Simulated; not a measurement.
# A run on Ni$_{3}$Ge that went wrong

Someone meant to compute Ni$_{3}$Ge with PBE, plane waves and PAW and wrote this input.

```yaml
crystal:
  lattice:
    - [1.8681716116, 0.0, 0.0]
    - [0.0, 1.8681716116, 0.0]
    - [0.0, 0.0, 1.8681716116]
  atoms:
    - { symbol: Ni, position: [0.5, 0.0, 0.5] }
    - { symbol: Ni, position: [0.0, 0.5, 0.5] }
    - { symbol: Ni, position: [0.5, 0.5, 0.0] }
    - { symbol: Ge, position: [0.0, 0.0, 0.0] }
basis:
  ecutwfc: 420
kpoints:
  mp_grid: { grid: [12, 12, 12] }
hamiltonian:
  xc: pbe
scf:
  occupations: { method: gaussian, width: 0.1 }
  max_iter: 70
output:
  forces: true
  stress: true
  eigenvalues: true
```

Command:

```bash
dft run input.yaml --threads 1 --pin off --max-ram 2560MiB --backend cpu --events-out ev --progress --plain --runs-dir out
```

The program printed (HF is the Harris–Foulkes energy, dr2 the density residual in eV):

```text
Pseudopotential: Ni, paw, valence charge 18, recommended cutoff 420 eV (normal)
Pseudopotential: Ge, paw, valence charge 14, recommended cutoff 420 eV (normal)
Crystal: 4 atoms, lattice volume = 6.520 Å³
Basis set: ecut = 420 eV, 123 PW (Γ), exchange–correlation on 30×30×30 points (8 copies of the dense FFT grid, shifted against one another)
Bands: 41, of which v1, the nominal top of the filled ones, is band 34 counted from 1 (33 counted from 0)
Symmetry: 48 space group operations
Space group: Pm-3m (ITA 221), of the structure as read, at distance tolerance 1.9e-5 Å
k-points: 84 of 1728
Initial density: superposition of atomic densities, corrected by the library's trained network
SCF iter   1: HF=-21164.428757 eV  Δρ=3.54e0  dr2=1.50e2
SCF iter   2: HF=-21319.846996 eV  Δρ=6.88e-1  dr2=9.79e0
SCF iter   3: HF=-21269.279401 eV  Δρ=6.29e-1  dr2=8.12e0
SCF iter   4: HF=-21271.852069 eV  Δρ=1.10e-1  dr2=5.29e-1
   ...
SCF iter   7: HF=-21271.094542 eV  Δρ=3.10e-4  dr2=9.29e-7
SCF iter   8: HF=-21271.094447 eV  Δρ=4.06e-5  dr2=1.28e-8
SCF iter   9: F=-21271.094447 eV  HF=-21271.094447 eV  Δρ=4.11e-6  dr2=3.29e-10
Error: refused after 9 iterations: one_centre_occupation = 2.32e0 (threshold 2.00e0); read on the Ni atom at site 2 (counted from 0), in its partial waves of l = 1. The loop had accepted its state. The figure is how many electrons the atom's PAW partial-wave expansion lays in one spin orbital inside its sphere …
```

Task: Name the fault and the cure.

Result: The fault is lattice vectors converted from bohr twice. Every length is 0.529 of its true value, so the cell is crushed to 15 % of its volume. The cure is the vectors in angstrom.

Mended input, as a difference (which also takes the iteration limit of the reference run):

```diff
 crystal:
   lattice:
-    - [1.8681716116, 0.0, 0.0]
-    - [0.0, 1.8681716116, 0.0]
-    - [0.0, 0.0, 1.8681716116]
+    - [3.5303341067, 0.0, 0.0]
+    - [0.0, 3.5303341067, 0.0]
+    - [0.0, 0.0, 3.5303341067]
 scf:
-  max_iter: 70
```

Result of the mended run: a pressure of 8.44 GPa, no gap.

The mended run took 8.7 s on 1 thread of Intel(R) Xeon(R) Platinum 8259CL CPU @ 2.50GHz (Skylake/Cascade Lake), with other jobs on the host, peak memory 0.46 GiB.